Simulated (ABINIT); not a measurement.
# PdRh (R-3m) in ABINIT: reference runs

How does PdRh come out in PBEsol? The cell is run as given.

Program: ABINIT 10.8.3 (patched build). These are calculated values, not measurements. Logs are shortened: lines on timing, memory, paths and dates and some standing lists are left out, and cuts for length are marked. The log counts tension as positive stress, the text compression.

### Step 1. The structure

The structure is trigonal, space group R-3m (No. 166). Conventional cell: a = 2.758 Å, b = 2.758 Å, c = 13.486 Å, α = 90.00°, β = 90.00°, γ = 120.00°. Around Pd (site symmetry -3m) lie 6 Rh at 2.75 Å and 6 Pd at 2.76 Å. Rh (site symmetry -3m) has 6 Pd at 2.75 Å and 6 Rh at 2.76 Å as nearest neighbours.

The cell comes from a database or a generator and needn't be the stable form of this composition.

### Step 2. Single point, PBEsol

Contents of run.abi:

```
# Pseudopotentials
pp_dirpath "./"
pseudos "Pd.GGA_PBE-JTH.xml, Rh.GGA_PBE-JTH.xml"

# Structure
acell 3*1.0 Angstrom
rprim
     1.3792149729     0.7962901359     4.4952460509
    -1.3792149729     0.7962901359     4.4952460509
     0.0000000000    -1.5925802718     4.4952460509
ntypat 2
znucl 46 45
natom 2
typat 1 2
xred
     0.0000000000     0.0000000000     0.0000000000
     0.5000000000     0.5000000000     0.5000000000

# Plane-wave basis
ecut 598.650497 eV
pawecutdg 44.0
pawxcdev 0

# k points
kptopt 1
ngkpt 11 11 11
nshiftk 1
shiftk 0.0 0.0 0.0

# Exchange and correlation
ixc -116133

# Bands and occupations
nband 22
occopt 3
tsmear 0.00183747

# SCF cycle
nstep 100
tolvrs 1.0e-9

# Output
iomode 3
prtwf 0
prtden 0
prteig 0
prtebands 0
```

Potentials or basis: JTH PAW PBE v2.0.

On the command line:

```sh
$ abinit run.abi > log 2>&1
```

run.abo:

```text
.Version 10.8.3 of ABINIT
 Symmetries : space group R-3 m (#166); Bravais hR (rhombohedral)
================================================================================
 Values of the parameters that define the memory need of the present run
     intxc =       0    ionmov =       0      iscf =      17    lmnmax =      18
     lnmax =       6     mgfft =      40  mpssoang =       3    mqgrid =    3001
     natom =       2  nloc_mem =       2    nspden =       1   nspinor =       1
    nsppol =       1      nsym =      12    n1xccc =       1    ntypat =       2
    occopt =       3   xclevel =       2
       mpw =        1020          nfft =       64000          nkpt =         146
 PAW method is used; the additional fine FFT grid is defined by:
   mgfftf=        54    nfftf =    157464
================================================================================
================================================================================

--------------------------------------------------------------------------------
------------- Echo of variables that govern the present computation ------------
--------------------------------------------------------------------------------
 -outvars: echo values of preprocessed input variables --------
            acell      1.8897261259E+00  1.8897261259E+00  1.8897261259E+00 Bohr
              amu      1.06420000E+02  1.02905500E+02
             ecut      2.20000000E+01 Hartree
                       outvar_i_n : Printing only first  50 k-points.
              ixc     -116133
                       outvar_i_n : Printing only first  50 k-points.
         kptrlatt       11    0    0      0   11    0      0    0   11
          kptrlen      5.73394485E+01
            natom           2
            nband          22
            ngfft          40      40      40
          ngfftdg          54      54      54
             nkpt         146
            nstep         100
             nsym          12
           ntypat           2
                       prtocc : prtvol=0, do not print more k-points.
           occopt           3
        pawecutdg      4.40000000E+01 Hartree
         pawxcdev           0
           prtden           0
        prtebands           0
           prteig           0
            prtwf           0
            rprim      1.3792149729E+00  7.9629013590E-01  4.4952460509E+00
                      -1.3792149729E+00  7.9629013590E-01  4.4952460509E+00
                       0.0000000000E+00 -1.5925802718E+00  4.4952460509E+00
          spgroup         166
           tolvrs      1.00000000E-09
           tsmear      1.83747000E-03 Hartree
            typat      1  2
           useylm           1
                       outvars : Printing only first  50 k-points.
           xangst      0.0000000000E+00  0.0000000000E+00  0.0000000000E+00
                       4.0939133710E-17 -2.9094980335E-17  6.7428690763E+00
            xcart      0.0000000000E+00  0.0000000000E+00  0.0000000000E+00
                       7.7363750543E-17 -5.4981544471E-17  1.2742175857E+01
             xred      0.0000000000E+00  0.0000000000E+00  0.0000000000E+00
                       5.0000000000E-01  5.0000000000E-01  5.0000000000E-01
            znucl       46.00000   45.00000

================================================================================

 chkinp: Checking input parameters for consistency.

================================================================================
== DATASET  1 ==================================================================

--- !DatasetInfo
iteration_state: {dtset: 1, }
dimensions: {natom: 2, nkpt: 146, mband: 22, nsppol: 1, nspinor: 1, nspden: 1, mpw: 1020, }
cutoff_energies: {ecut:  22.0, pawecutdg:  44.0, }
electrons: {nelect:   3.50000000E+01, charge:   0.00000000E+00, occopt:   3.00000000E+00, tsmear:   1.83747000E-03, }
meta: {optdriver: 0, ionmov: 0, optcell: 0, iscf: 17, paral_kgb: 0, }
...

 Real(R)+Recip(G) space primitive vectors, cartesian coordinates (Bohr,Bohr^-1):
 R(1)=  2.6063386  1.5047703  8.4947839  G(1)=  0.1918400  0.1107589  0.0392398
 R(2)= -2.6063386  1.5047703  8.4947839  G(2)= -0.1918400  0.1107589  0.0392398
 R(3)=  0.0000000 -3.0095405  8.4947839  G(3)=  0.0000000 -0.2215178  0.0392398
 Unit cell volume ucvol=  1.9989624E+02 bohr^3
 Angles (23,13,12)=  3.36204978E+01  3.36204978E+01  3.36204978E+01 degrees

 Coarse grid specifications (used for wave-functions):

 getcut: wavevector=  0.0000  0.0000  0.0000  ngfft=  40  40  40
         ecut(hartree)=     22.000   => boxcut(ratio)=   2.10352

 Fine grid specifications (used for densities):

 getcut: wavevector=  0.0000  0.0000  0.0000  ngfft=  54  54  54
         ecut(hartree)=     44.000   => boxcut(ratio)=   2.00811

--- Pseudopotential description ------------------------------------------------
- pspini: atom type   1  psp file is ./Pd.GGA_PBE-JTH.xml
 Pseudopotential format is: paw10
 basis_size (lnmax)=  6 (lmn_size= 18), orbitals=   0   0   1   1   2   2
 Spheres core radius: rc_sph= 2.51164926
 Shapefunction is SIN type: shapef(r)=[sin(pi*r/rshp)/(pi*r/rshp)]**2
[... 59 lines left out ...]
iteration_state: {dtset: 1, }
comment   : Summary of ground state results
lattice_vectors:
- [  2.6063386,   1.5047703,   8.4947839, ]
- [ -2.6063386,   1.5047703,   8.4947839, ]
- [  0.0000000,  -3.0095405,   8.4947839, ]
lattice_lengths: [   9.01214,    9.01214,    9.01214, ]
lattice_angles: [ 33.620,  33.620,  33.620, ] # degrees, (23, 13, 12)
lattice_volume:   1.9989624E+02
convergence: {deltae: -2.245E-12, res2:  1.753E-10, residm:  5.632E-04, diffor: null, }
etotal    :  -2.40193143E+02
entropy   :   0.00000000E+00
fermie    :   4.82547331E-01
cartesian_stress_tensor: # hartree/bohr^3
- [  4.12220525E-04,   0.00000000E+00,   0.00000000E+00, ]
- [  0.00000000E+00,   4.12220521E-04,   0.00000000E+00, ]
- [  0.00000000E+00,   0.00000000E+00,   3.76470121E-04, ]
pressure_GPa:  -1.1777E+01
xred      :
- [  0.0000E+00,   0.0000E+00,   0.0000E+00, Pd]
- [  5.0000E-01,   5.0000E-01,   5.0000E-01, Rh]
cartesian_forces: # hartree/bohr
- [ -0.00000000E+00,  -0.00000000E+00,  -0.00000000E+00, ]
- [ -0.00000000E+00,  -0.00000000E+00,  -0.00000000E+00, ]
force_length_stats: {min:   0.00000000E+00, max:   0.00000000E+00, mean:   0.00000000E+00, }
...

 Integrated electronic density in atomic spheres:
 ------------------------------------------------
 Atom  Sphere_radius  Integrated_density
    1        2.51165         16.93278570
    2        2.21251         14.78260282

================================================================================

 ----iterations are completed or convergence reached----

 Mean square residual over all n,k,spin=   37.887E-08; max=  56.317E-05
 reduced coordinates (array xred) for    2 atoms
       0.000000000000      0.000000000000      0.000000000000
       0.500000000000      0.500000000000      0.500000000000
 rms dE/dt=  0.0000E+00; max dE/dt=  0.0000E+00; dE/dt below (all hartree)
    1       0.000000000000      0.000000000000      0.000000000000
    2       0.000000000000      0.000000000000      0.000000000000

 cartesian coordinates (angstrom) at end:
    1      0.00000000000000     0.00000000000000     0.00000000000000
    2      0.00000000000000    -0.00000000000000     6.74286907635000

 cartesian forces (hartree/bohr) at end:
    1     -0.00000000000000    -0.00000000000000    -0.00000000000000
    2     -0.00000000000000    -0.00000000000000    -0.00000000000000
 frms,max,avg= 0.0000000E+00 0.0000000E+00   0.000E+00  0.000E+00  0.000E+00 h/b

 cartesian forces (eV/Angstrom) at end:
    1     -0.00000000000000    -0.00000000000000    -0.00000000000000
    2     -0.00000000000000    -0.00000000000000    -0.00000000000000
 frms,max,avg= 0.0000000E+00 0.0000000E+00   0.000E+00  0.000E+00  0.000E+00 e/A
 length scales=  1.889726125908  1.889726125908  1.889726125908 bohr
              =  1.000000000000  1.000000000000  1.000000000000 angstroms
 Fermi (or HOMO) energy (hartree) =   0.48255   Average Vxc (hartree)=  -0.47313
 Eigenvalues (hartree) for nkpt= 146  k points:
 kpt#   1, nband= 22, wtk=  0.00075, kpt=  0.0000  0.0000  0.0000 (reduced coord)
  -2.61830   -2.39867   -1.36281   -1.35166   -1.35166   -1.21588   -1.21147   -1.21147
   0.20821    0.27926    0.37042    0.37042    0.37754    0.37935    0.37935    0.43980
   0.43980    0.49256    0.49256    0.51124    0.75756    1.06071
      occupation numbers for kpt#   1
   2.00000    2.00000    2.00000    2.00000    2.00000    2.00000    2.00000    2.00000
   2.00000    2.00000    2.00000    2.00000    2.00000    2.00000    2.00000    2.00000
   2.00000    0.00857    0.00857    0.00000    0.00000    0.00000
 prteigrs : prtvol=0 or 1, do not print more k-points.

--- !EnergyTerms
iteration_state     : {dtset: 1, }
comment             : Components of total free energy in Hartree
kinetic             :  2.81243343141751E+01
hartree             :  3.42948034376441E+01
xc                  : -9.30088895052628E+00
Ewald energy        : -1.90659994626140E+02
psp_core            :  1.18282671971304E+01
local_psp           : -1.25245558582752E+02
PAW spherical_terms :  1.07670972954616E+01
internal            : -2.40191939915007E+02
'-kT*entropy'       : -1.20665618153975E-03
total_energy        : -2.40193146571189E+02
total_energy_eV     : -6.53598848498615E+03
...

--- !EnergyTermsDC
iteration_state     : {dtset: 1, }
comment             : '"Double-counting" decomposition of free energy'
band_energy         : -1.82736794473312E+01
Ewald energy        : -1.90659994626140E+02
psp_core            :  1.18282671971304E+01
xc_dc               : -3.20680097509279E+01
PAW spherical_terms : -1.10185199021760E+01
internal            : -2.40191936529445E+02
'-kT*entropy'       : -1.20665618153975E-03
total_energy_dc     : -2.40193143185626E+02
total_energy_dc_eV  : -6.53598839286030E+03
...

--- !EnergyTermsWithPAWCore
iteration_state     : {dtset: 1, }
comment             : 'Components of total free energy, including PAW core contributions'
Total energy        : -9.82562610047385E+03
Total energy DC     : -9.82562609708829E+03
Total energy (eV)   : -2.67368906928586E+05
Total energy DC (eV): -2.67368906836460E+05
...

 Cartesian components of stress tensor (hartree/bohr^3)
  sigma(1 1)=  4.12220525E-04  sigma(3 2)=  0.00000000E+00
  sigma(2 2)=  4.12220521E-04  sigma(3 1)=  0.00000000E+00
  sigma(3 3)=  3.76470121E-04  sigma(2 1)=  0.00000000E+00

-Cartesian components of stress tensor (GPa)         [Pressure= -1.1777E+01 GPa]
- sigma(1 1)=  1.21279466E+01  sigma(3 2)=  0.00000000E+00
- sigma(2 2)=  1.21279465E+01  sigma(3 1)=  0.00000000E+00
- sigma(3 3)=  1.10761334E+01  sigma(2 1)=  0.00000000E+00

== END DATASET(S) ==============================================================
================================================================================

 -outvars: echo values of variables after computation  --------
            acell      1.8897261259E+00  1.8897261259E+00  1.8897261259E+00 Bohr
           etotal     -2.4019314319E+02
            fcart     -0.0000000000E+00 -0.0000000000E+00 -0.0000000000E+00
                      -0.0000000000E+00 -0.0000000000E+00 -0.0000000000E+00
            rprim      1.3792149729E+00  7.9629013590E-01  4.4952460509E+00
                      -1.3792149729E+00  7.9629013590E-01  4.4952460509E+00
                       0.0000000000E+00 -1.5925802718E+00  4.4952460509E+00
           strten      4.1222052528E-04  4.1222052142E-04  3.7647012094E-04
                       0.0000000000E+00  0.0000000000E+00  0.0000000000E+00
           xangst      0.0000000000E+00  0.0000000000E+00  0.0000000000E+00
                       4.0939133710E-17 -2.9094980335E-17  6.7428690763E+00
             xred      0.0000000000E+00  0.0000000000E+00  0.0000000000E+00
                       5.0000000000E-01  5.0000000000E-01  5.0000000000E-01
 Calculation completed.
```

It took 7.2 min on 1 thread of Arm Neoverse V2, shared host; peak memory 0.26 GiB.

What came out:

* Free energy: -6535.9884 eV
* Pressure: -11.8 GPa
* Band gap on the k mesh: none (metal or under the smearing width)
* Valence electrons inside the program's atomic spheres: Pd 16.93; Rh 14.78

Caveat: the PAW data sets were made with another functional, which shifts forces and pressure a little.
